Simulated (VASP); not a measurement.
# GaP (P6_3mc) in VASP: a series of runs, part 2 of 2

VASP 6.6.1. Earlier steps stand in the parts before.

## Step 3: Single point, PBE

Contents of INCAR:

```
ALGO = Normal
EDIFF = 1E-7
ENCUT = 520
GGA = PE
ISIF = 2
ISMEAR = 0
LASPH = True
LCHARG = True
LELF = True
LREAL = False
LVHAR = True
LWAVE = False
NBANDS = 26
NELM = 100
PREC = Accurate
SIGMA = 0.03
```

Contents of KPOINTS:

```
k-points
0
Gamma
  8 8 4
```

Contents of POSCAR:

```
GaP
1.0
    3.8417188846      0.0000000000      0.0000000000
   -1.9208594423      3.3270261483      0.0000000000
    0.0000000000      0.0000000000      6.3329327300
Ga P
2 2
Direct
    0.3333333333      0.6666666667      0.0000544900
    0.6666666667      0.3333333333      0.5000544900
    0.3333333333      0.6666666667      0.3739455100
    0.6666666667      0.3333333333      0.8739455100
```

Potentials or basis: VASP PAW PBE potentials, release 64 (Ga_d, P).

The run is started by

```sh
> cat potpaw_PBE.64/Ga_d/POTCAR potpaw_PBE.64/P/POTCAR > POTCAR
> mpirun -np 1 vasp_std > vasp.out
```

OUTCAR:

```text
EDIFF = 1E-7
   ENCUT = 520
   GGA = PE
   ISIF = 2
   ISMEAR = 0
   LASPH = True
   LREAL = False
   NELM = 100
   PREC = Accurate

 ion  position               nearest neighbor table
   1  0.333  0.667  0.000-   4 2.36   4 2.36   4 2.36   3 2.37
   2  0.667  0.333  0.500-   3 2.36   3 2.36   3 2.36   4 2.37
   3  0.333  0.667  0.374-   2 2.36   2 2.36   2 2.36   1 2.37
   4  0.667  0.333  0.874-   1 2.36   1 2.36   1 2.36   2 2.37

  LATTYP: Found a hexagonal cell.
 ALAT       =     3.8417188846
 C/A-ratio  =     1.6484633364

  Lattice vectors:

 A1 = (   3.8417188846,   0.0000000000,   0.0000000000)
 A2 = (  -1.9208594423,   3.3270261483,   0.0000000000)
 A3 = (   0.0000000000,   0.0000000000,   6.3329327300)

Analysis of symmetry for initial positions (statically):
=====================================================================
 Subroutine PRICEL returns:
 Original cell was already a primitive cell.

 Routine SETGRP: Setting up the symmetry group for a
 hexagonal supercell.

 Subroutine GETGRP returns: Found 12 space group operations
 (whereof  6 operations were pure point group operations)
 out of a pool of 24 trial point group operations.

The static configuration has the point symmetry C_3v.
 The point group associated with its full space group is C_6v.

Analysis of symmetry for dynamics (positions and initial velocities):
=====================================================================
 Subroutine PRICEL returns:
 Original cell was already a primitive cell.

 Routine SETGRP: Setting up the symmetry group for a
 hexagonal supercell.

 Subroutine GETGRP returns: Found 12 space group operations
 (whereof  6 operations were pure point group operations)
 out of a pool of 24 trial point group operations.

The dynamic configuration has the point symmetry C_3v.
 The point group associated with its full space group is C_6v.

 Subroutine INISYM returns: Found 12 space group operations
[... 121 lines left out ...]
     AMIX_MAG =   1.60;   BMIX_MAG =  1.00
  volume/ion in A,a.u.               =      20.24       136.56
  Fermi-wavevector in a.u.,A,eV,Ry     =   1.249626  2.361451 21.246389  1.561566
  Thomas-Fermi vector in A             =   2.383658
   LORBIT       =      0    0 simple, 1 ext, 2 COOP (PROOUT), +10 PAW based schemes
   GGA     = PE    functional components
   LHFCALC =     F    Hartree Fock is set to
   AEXX    =    0.0000 exact exchange contribution
   IVDW    =     0    specifies the selected vdW correction
   LEPSILON=     F    determine dielectric tensor
   LRPA    =     F    only Hartree local field effects (RPA)
 non-spin polarized calculation
 Gauss-broadening in eV      SIGMA  =   0.03
  energy-cutoff  :      520.00
  volume of cell :       80.94
 maximum number of plane-waves:      2200
 NGX is ok and might be reduce to    30
   NGX = 15   NGY = 15   NGZ = 23

 number of electron      35.9999989 magnetization

 Free energy of the ion-electron system (eV)
  ---------------------------------------------------
  ext. energy  EPLUGINS =         0.00000000
  ---------------------------------------------------
  free energy    TOTEN  =       -18.19751784 eV

  energy without entropy =      -18.19751784  energy(sigma->0) =      -18.19751784

 E-fermi :   4.8899     XC(G=0):  -9.8291

 val. band max:        4.7537437536   @ k =   0.0000   0.0000   0.0000
 cond. band min:       6.1198906093   @ k =   0.0000   0.0000   0.0000
 fundamental gap:      1.3661468557
 Fermi energy:         4.8898966949

 k-point     1 :       0.0000    0.0000    0.0000
  band No.  band energies     occupation
      1      -9.9834      2.00000
      2      -9.9012      2.00000
      3      -9.8965      2.00000
      4      -9.8965      2.00000
      5      -9.8821      2.00000
      6      -9.8821      2.00000
[... 685 lines left out ...]
     25      12.9720      0.00000
     26      12.9720      0.00000

 [... further k-points ...]

------------------------ aborting loop because EDIFF is reached ----------------------------------------

  FORCE on cell =-STRESS in cart. coord.  units (eV):
  Direction    XX          YY          ZZ          XY          YZ          ZX
  --------------------------------------------------------------------------------------
  -------------------------------------------------------------------------------------
  Total        1.2537479      1.2537479      1.2376824      0.0000000      0.0000000      0.0000000
  in kB       24.8161337     24.8161337     24.4981414      0.0000000      0.0000000      0.0000000
  external PRESSURE =      24.7101363 kB  Pullay stress =       0.0000000 kB

 VOLUME and BASIS-vectors are now :
 -----------------------------------------------------------------------------
  energy-cutoff  :      520.00
  volume of cell :       80.94
      direct lattice vectors                 reciprocal lattice vectors
     3.841718885  0.000000000  0.000000000     0.260300150  0.150284361  0.000000000
    -1.920859442  3.327026148  0.000000000     0.000000000  0.300568723  0.000000000
     0.000000000  0.000000000  6.332932730     0.000000000  0.000000000  0.157904725

 POSITION                                       TOTAL-FORCE (eV/Angst)
 -----------------------------------------------------------------------------------
     -0.00000      2.21802      0.00035        -0.000000      0.000000      0.002326
      1.92086      1.10901      3.16681         0.000000      0.000000      0.002326
     -0.00000      2.21802      2.36817         0.000000      0.000000     -0.002326
      1.92086      1.10901      5.53464        -0.000000      0.000000     -0.002326
 -----------------------------------------------------------------------------------
    total drift:                               -0.000000     -0.000000     -0.000473

  FREE ENERGIE OF THE ION-ELECTRON SYSTEM (eV)
  ---------------------------------------------------
  free  energy   TOTEN  =       -18.1975178407 eV

  energy  without entropy=      -18.1975178407  energy(sigma->0) =      -18.19751784
```

stdout:

```text
POSCAR found type information on POSCAR GaP
 POSCAR found :  2 types and       4 ions
 scaLAPACK will be used
 LDA part: xc-table for (Slater+PW92), standard interpolation
 POSCAR, INCAR and KPOINTS ok, starting setup
 FFT: planning ... GRIDC
 FFT: planning ... GRID_SOFT
 FFT: planning ... GRID
 WAVECAR not read
 entering main loop
```

Wall time 34 s (1 thread of AMD EPYC 9R45 (Zen 5), shared host); peak memory 0.18 GiB.

What came out:

| Property | Result |
| --- | --- |
| Free energy | -18.1975 eV |
| Pressure | 2.5 GPa |
| Band gap on the k mesh | 1.37 eV, direct |

Forces on the atoms (eV/Å):
```
Ga   0.000  0.000  0.002
Ga   0.000  0.000  0.002
P    0.000  0.000 -0.002
P    0.000  0.000 -0.002
```

Levels at points of the mesh, in eV from the valence-band top:
```tsv
k point	band 14	band 15	band 16	band 17	band 18	band 19	band 20	band 21	band 22	band 23
(0.00, 0.00, 0.00)	-1.24	-1.24	-0.18	0.00	0.00	1.37	1.84	3.65	3.65	4.03
(0.50, 0.00, 0.00)	-5.67	-4.20	-2.75	-2.47	-1.21	1.52	2.87	3.80	4.63	5.86
(0.00, 0.00, 0.50)	-4.02	-0.70	-0.70	-0.70	-0.70	2.14	2.14	4.42	4.42	4.42
(0.50, 0.00, 0.50)	-6.71	-2.18	-2.18	-2.11	-2.11	1.69	1.69	3.04	3.04	6.94
```

A k mesh can miss the band edges. PBE gaps usually lie below the measured ones, often by a third to a half.

## Step 4: Single point, PBE

Contents of INCAR:

```
SYSTEM = GaP
PREC = Accurate
ENCUT = 520
EDIFF = 1E-6
ISMEAR = 0
SIGMA = 0.023
LREAL = .False.
LASPH = .True.
NELM = 60
ALGO = Fast
ISIF = 2
LWAVE = .False.
LCHARG = .True.
GGA = PE
LELF = .True.
LVHAR = .True.
NBANDS = 26
```

Contents of KPOINTS:

```
regular mesh
0
Gamma
  8 8 4
  0 0 0
```

POSCAR is that of step 3.

The run is started by

```sh
> cat potpaw_PBE.64/Ga_d/POTCAR potpaw_PBE.64/P/POTCAR > POTCAR
> mpirun -np 1 vasp_std > vasp.out
```

Wall time 79 s (1 thread of Intel Xeon Platinum 8259CL at 2.50GHz (Skylake/Cascade Lake), shared host); peak memory 0.22 GiB.

Results (log left out):

```yaml
Free_energy: -18.1975 eV
Pressure: 2.5 GPa
Band_gap_on_the_k_mesh: 1.37 eV, direct
```

Forces in eV/Å, atoms in the order of the input:
```
Ga   0.000  0.000  0.002
Ga   0.000  0.000  0.002
P    0.000  0.000 -0.002
P    0.000  0.000 -0.002
```

Levels at points of the mesh, in eV from the valence-band top:
```tsv
k point	band 14	band 15	band 16	band 17	band 18	band 19	band 20	band 21	band 22	band 23
(0.00, 0.00, 0.00)	-1.24	-1.24	-0.18	0.00	0.00	1.37	1.84	3.65	3.65	4.03
(0.50, 0.00, 0.00)	-5.67	-4.20	-2.75	-2.47	-1.21	1.53	2.87	3.80	4.63	5.86
(0.00, 0.00, 0.50)	-4.02	-0.70	-0.70	-0.70	-0.70	2.14	2.14	4.42	4.42	4.42
(0.50, 0.00, 0.50)	-6.71	-2.18	-2.18	-2.11	-2.11	1.69	1.69	3.04	3.04	6.94
```

## Step 5: For comparison

An earlier run on the cell as given: functional PBEsol; potentials or basis VASP PAW PBE potentials, release 64 (Ga_d, P); cutoff 520 eV; k mesh 8 × 8 × 4; occupations fermi-dirac, width 0.05 eV; no spin polarisation.

* Pressure: -0.7 GPa
* Band gap on the k mesh: 1.28 eV, direct

## Step 6: Summary

```csv
task,level,cell,cutoff (eV),smearing,ladder,gap on the mesh (eV),pressure (GPa)
relaxation of cell and atoms,revPBE+D4,relaxed,600,fermi-dirac 0.05 eV,-,1.51,0.0
single point,PBE,as given,520,gaussian 0.03 eV,-,1.37,2.5
single point,PBE,as given,520,gaussian 0.023 eV,-,1.37,2.5
single point,PBEsol,as given,520,fermi-dirac 0.05 eV,free,1.28,-0.7
```

Alike in all rows: potentials or basis VASP PAW PBE potentials, release 64 (Ga_d, P); no spin polarisation; k mesh 8 × 8 × 4.

On the cell as given the gap runs from 1.28 eV (PBEsol) to 1.37 eV (PBE). The pressure there spans -0.7 GPa (PBEsol) to 2.5 GPa (PBE); a positive pressure means that this level wants a larger cell, a negative one a smaller.

Caveats: the PAW data sets were made with another functional, which shifts forces and pressure a little (some runs).

Absolute energies hang on the potentials; compare differences alone.
